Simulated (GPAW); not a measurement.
Crystal: AlRh.

```
CELL_PARAMETERS angstrom
2.97732 0.00000 0.00000
0.00000 2.97732 0.00000
0.00000 0.00000 2.97732
ATOMIC_POSITIONS crystal
Rh 0.50000 0.50000 0.50000
Al 0.00000 0.00000 0.00000
```

The cell comes from a database or a generator and needn't be the stable form of this composition.

Base run:

* Program: GPAW 26.7.0
* Functional: BLYP
* Potentials or basis: PAW data sets generated in the run's folder for this functional
* Cutoff: 600 eV
* Basis: pw
* k mesh: 9 × 9 × 9
* Occupations: fermi-dirac, width 0.05 eV
* Spin: no spin polarisation

Its results: pressure 12.8 GPa.

Problem. After a change of settings the same cell gave: pressure 0.7 GPa. Which change was it?
A. functional from BLYP to r2SCAN; potentials or basis from PAW data sets generated in the run's folder for this functional to GPAW PAW data sets (gpaw-data 1.2.1)
B. functional from BLYP to LDA; potentials or basis from PAW data sets generated in the run's folder for this functional to the program's PAW data sets (release 1.2.1) made for this functional
C. functional from BLYP to PBEsol

Solution. C.

PBEsol binds more tightly than BLYP, so the same cell stands under less pressure.

Not every run made on this cell is shown here.

Wall-clock times with 2 atoms in the input: LDA band structure, 35 s; PBEsol band structure, 39 s; BLYP band structure, 51 s; r2SCAN band structure, 94 s. They ran on one thread of Arm Neoverse V1. This isn't a like-for-like benchmark. The hosts were shared, so the times are rough.
